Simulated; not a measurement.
## Several inputs for Na₂CS₃

Cell: a computed structure from the Materials Project (it need not be an observed phase), its atoms then relaxed with r2SCAN in this cell.

```cif
data_Na2CS3
_symmetry_space_group_name_H-M 'C2/c'
_symmetry_Int_Tables_number 15
_cell_length_a 10.1643
_cell_length_b 6.3951
_cell_length_c 8.6287
_cell_angle_alpha 90.000
_cell_angle_beta 107.219
_cell_angle_gamma 90.000
loop_
_atom_site_label
_atom_site_type_symbol
_atom_site_symmetry_multiplicity
_atom_site_Wyckoff_symbol
_atom_site_fract_x
_atom_site_fract_y
_atom_site_fract_z
Na Na 8 f 0.6285 0.2046 0.6079
C C 4 e 0.5000 0.5950 0.7500
S7 S 4 e 0.5000 0.8645 0.7500
S9 S 8 f 0.8692 0.9586 0.6157
```

One atom of each set is listed; the run and its k-mesh use a cell of 12 atoms with edges of 6.00, 6.00, 8.63 Å.

Reference run. The numbers come from a DFT calculation (r2SCAN, plane waves and PAW, scalar-relativistic, 500 eV cutoff, Γ-centred 5×5×4 k-points, Fermi–Dirac smearing 0.02 eV).

It gives V_zz (10²¹ V/m²) S7 18.95 (η 0.83), C 3.38 (η 0.08), Na 0.47 (η 0.73), among others. Each of these runs changes the input as listed (caps on SCF iterations aside):

A. basis.ecutwfc: not typed → 25.7 Ry; hamiltonian.pseudopotentials: {kind: paw} → {kind: paw, source: dft}
B. total_charge: not typed → 1
C. scf.lower_state_search: not typed → light; scf.mixing.algorithm: not typed → msr1; scf.mixing.beta: not typed → 0.05; kpoints.mp_grid.grid: [5, 5, 4] → [3, 3, 3]
D. hamiltonian.xc: r2scan → pbe
E. hamiltonian.hubbard: not typed → {sites: [{species: S, l: p, u_eff: 20.0}]}

Question: Which of these changes matter for the gradients?

Answer: 

```csv
run,S7 V_zz (η),C V_zz (η),Na V_zz (η),"largest change of a gradient tensor, all atoms",note
A,18.77 (0.84),3.46 (0.06),0.46 (0.71),0.18,converged; another set of PAW files; cutoff below the recommended one
B,15.30 (0.10),3.38 (0.11),0.45 (0.55),9.08,converged; cell charge +1 on a uniform background; no gap left; odd number of electrons without spin polarisation
C,18.95 (0.83),3.38 (0.08),0.47 (0.73),0.01,converged; mesh coarser than the reference's
D,18.66 (0.85),3.00 (0.09),0.44 (0.74),0.46,converged; cutoff taken 420 eV
E,36.2 (0.17),14.01 (0.08),0.54 (0.49),20,converged
```

Run E moves them most, on S9 (V_zz from 18.72 to 39.0); against its own size the tensor moves most on C among sites above 0.3 (by 10.63, V_zz from 3.38 to 14.01). Run E holds an enormous U, so its numbers aren't properties of the crystal.

Run A changes basis.ecutwfc, hamiltonian.pseudopotentials together, so the table can't tell their shares apart.

Timing: 6 timed runs behind this (inputs of 12 atoms) took 10 to 57 s of wall time each (median 22 s), on 4 threads of Arm Neoverse V1. Launch command: `dft run input.yaml --threads 4 --pin off --max-ram 8192MiB --backend cpu --events-out ev --progress --plain --runs-dir out`. The hosts were shared, and the program was a development build.
